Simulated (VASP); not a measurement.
Runs of VASP 6.6.1 on CuPd (Skaergaardite). Symmetry: Pm-3m, No. 221, cubic system. The conventional cell has a = 2.988 Å, b = 2.988 Å, c = 2.988 Å, α = 90.00°, β = 90.00°, γ = 90.00°. Pd (site symmetry m-3m) has 8 Cu at 2.59 Å as nearest neighbours. Around Cu (site symmetry m-3m) lie 8 Pd at 2.59 Å. 

| task | level | cell | k mesh | cutoff (eV) | optimiser | gap on the mesh (eV) | pressure (GPa) | relaxed volume (Å³/atom) |
| --- | --- | --- | --- | --- | --- | --- | --- | --- |
| relaxation of cell and atoms | rSCAN | relaxed | 9 × 9 × 9 | 600 | - | none | -0.2 | (a) |
| relaxation of cell and atoms | r2SCAN+D4 | relaxed | 9 × 9 × 9 | 600 | - | none | -0.1 | 13.16 |
| relaxation of the atoms | r2SCAN | atoms relaxed from: atoms moved at random, drawn with an rms of 0.02 Å | 9 × 9 × 9 | 520 | vasp | none | -0.6 | - |
| relaxation of cell and atoms | r2SCAN | relaxed | 9 × 9 × 9 | 600 | - | none | -0.1 | 13.29 |

Alike in all rows: potentials or basis VASP PAW PBE potentials, release 64 (Pd, Cu); no spin polarisation; smearing methfessel-paxton 0.1 eV.

Problem. Fill in the values left out.

Solution. (a) 13.27.

Caveats: the PAW data sets were made with another functional, which shifts forces and pressure a little; pairwise dispersion overbinds metals, which lowers pressure and volume (some runs).

A k mesh can miss the band edges, and the runs leave out spin-orbit coupling on Pd.

A gap of «none» marks a metal or a gap under the smearing width.

Wall-clock times with 2 atoms in the input: r2SCAN cell relaxation, 45 s; rSCAN cell relaxation, 50 s; r2SCAN+D4 cell relaxation, 51 s; r2SCAN relaxation, 5.6 min. They ran on one MPI rank of Intel Xeon 6975P-C (Granite Rapids). The times give a sense of scale, and aren't a controlled comparison. The hosts were shared with other jobs.
